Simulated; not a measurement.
# Na2Te: enthalpy under pressure, worked through

Method: DFT r2SCAN, scalar-relativistic, plane waves, PAW. Settings: 500 eV cutoff, 6×6×6 k-mesh, Gaussian smearing of 0.02 eV, no spin polarisation.

Reference structure (relaxed):

```
Na Te
1.0
     0.00000    3.63926    3.63926
     3.63926    0.00000    3.63926
     3.63926    3.63926    0.00000
Na Te
2 1
Direct
  0.25000 0.25000 0.25000
  0.75000 0.75000 0.75000
  0.00000 0.00000 0.00000
```

Cell and atoms were relaxed at each target pressure within the start's symmetry (Fm-3m), at zero temperature; other phases can be more stable under pressure. H = E + PV with P the target; E is the free energy at the smearing used, whose derivative the pressure is, per atom and counted from zero pressure. The mesh named is that at zero pressure; some other pressures ran on another.

Spin-orbit coupling is left out, which matters for the bands and energies of heavy elements.

```
P (GPa) V (Å³/atom) E − E0 (meV) H − H0 (meV)
      0       32.133           0.0           0.0
      3       28.625          30.3         566.3
      8       25.456         135.0        1406.1
     15       22.795         320.3        2454.5
     30       19.579         754.4        4420.6
     60       16.382        1615.0        7749.7
```

Thermodynamics gives dH/dP = V along a relaxed path. Integrate V over P by the trapezoid rule and compare with the computed enthalpies.

With 1 eV/Å³ = 160.22 GPa, each step adds the mean volume times ΔP / 160.22:
```tsv
P (GPa)	∫V dP (meV)	H − H0 (meV)	difference (meV)
3	568.8	566.3	2.5
8	1412.7	1406.1	6.6
15	2466.8	2454.5	12.2
30	4450.4	4420.6	29.8
60	7817.1	7749.7	67.4
```

V(P) curves upward, so the trapezoid rule runs high; integrating a smooth curve through the same points (P as a polynomial of degree 4 in ln V) puts that excess at about 65.9 meV at 60 GPa, against the 67.4 meV found.

At 60 GPa, how much of the enthalpy change is stored energy and how much is the PV term?

E rises by 1615 meV/atom and PV is 60 × 16.382 / 160.22 = 6135 meV/atom, so PV makes 79 % of ΔH. So between rival structures at high pressure a small difference in volume can outweigh the difference in energy: 1 % of this volume is worth 61.3 meV/atom at this pressure.

What bulk modulus do the lowest pressures give?

From the pressures that the runs reached, -2.98 GPa (40.887 Å³) and 3.07 GPa (28.625 Å³), B = −ΔP/Δln V = 6.05 / 0.3565 = 17 GPa, a mean over that range. Where layers or molecules are held by dispersion forces, this functional describes the zero-pressure volume and B poorly.

The gap is 2.060 eV at -2.98 GPa and 3.023 eV at 3.07 GPa. What pressure coefficient and volume deformation potential follow?

dE_g/dP = 159.3 meV/GPa, and a_V = dE_g/d ln V = −B dE_g/dP = -2.70 eV. If the edges move to other points of the zone within the range, this is a mean of two slopes. Gaps are generalised Kohn–Sham gaps over the whole zone.

Run times: 13 of the runs behind this (inputs of 3 atoms) took 9.6 to 38 s of wall time each (median 18 s), on one thread of Arm Neoverse V1. Of these: r2SCAN cell relaxation, 21 s. Launch command: `dft run input.yaml --threads 1 --pin off --max-ram 2560MiB --backend cpu --events-out ev --progress --plain --runs-dir out`. The hosts were shared, and the program was a development build.
